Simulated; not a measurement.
# HfCo$_{2}$: which magnetic state is lowest?

The calculation used DFT PBE, scalar-relativistic, plane waves, PAW.

```
Hf Co
1.0
     0.00000    3.44900    3.44900
     3.44900    0.00000    3.44900
     3.44900    3.44900    0.00000
Hf Co
2 4
Direct
  0.50000 0.50000 0.50000
  0.75000 0.75000 0.75000
  0.12500 0.12500 0.12500
  0.62500 0.12500 0.12500
  0.12500 0.12500 0.62500
  0.12500 0.62500 0.12500
```

```
plane-wave cutoff                               : 420 eV
Γ-centred k-mesh                                : 10×10×10
occupation rule                                 : Gaussian smearing, 0.1 eV
list of starting moments (μB, in atom order)    : 0 0 3 3 3 3
check for lower electronic states after the SCF : off
```

All runs keep this geometry, which isn't relaxed for the lowest state (largest force there 0.000 eV/Å, pressure -1.0 GPa) and needn't be a stable compound; relaxing each order can shift differences of a few meV. Signs run over the atoms with starting moments. The large starts are 0 0 4.5 4.5 4.5 4.5 μB. The small starts are 0 0 0.5 0.5 0.5 0.5 μB. Site moments are spin moments in atom-centred spheres that scale with the neighbour distance. The states are those that the runs reached from these starts; a lower one can exist.

Task: Starts tried: no spin; ferromagnetic; large parallel starting moments; antiferromagnetic in the cell, signs ++--; ferrimagnetic in the cell, signs +++-; small parallel starting moments. Which state comes out lowest, and what are the moments?

Result: The lowest state is ferromagnetic, reached from the start “ferromagnetic” and the start “large parallel starting moments” and the start “ferrimagnetic in the cell, signs +++-” and the start “small parallel starting moments”, with site moments (μB) Hf -0.13 (×2), Co +0.76 (×4).

```
                                    start ends energy above lowest (meV/atom) site moments (μB) gap on mesh (eV) P (GPa)
                                  no spin non-magnetic                            7.05                none over 0.05             metal     -3.0
                            ferromagnetic ferromagnetic                            0.00  Hf -0.13 (×2), Co +0.76 (×4) metal     -1.0
          large parallel starting moments ferromagnetic                            0.00  Hf -0.13 (×2), Co +0.76 (×4) metal     -1.0
antiferromagnetic in the cell, signs ++--   non-magnetic                            7.05                none over 0.05             metal     -3.0
    ferrimagnetic in the cell, signs +++-  ferromagnetic                            0.00  Hf -0.13 (×2), Co +0.76 (×4) metal     -1.0
          small parallel starting moments ferromagnetic                            0.00  Hf -0.13 (×2), Co +0.76 (×4) metal     -1.0
```

Cost: 6 timed runs behind this (PBE single point; inputs of 6 atoms) took 26 s to 9.3 min of wall time each (median 2 min), on one thread of Arm Neoverse V1. Launch command: `dft run input.yaml --threads 1 --pin off --max-ram 2560MiB --backend cpu --events-out ev --progress --plain --runs-dir out`. The hosts were shared, and the program was a development build.
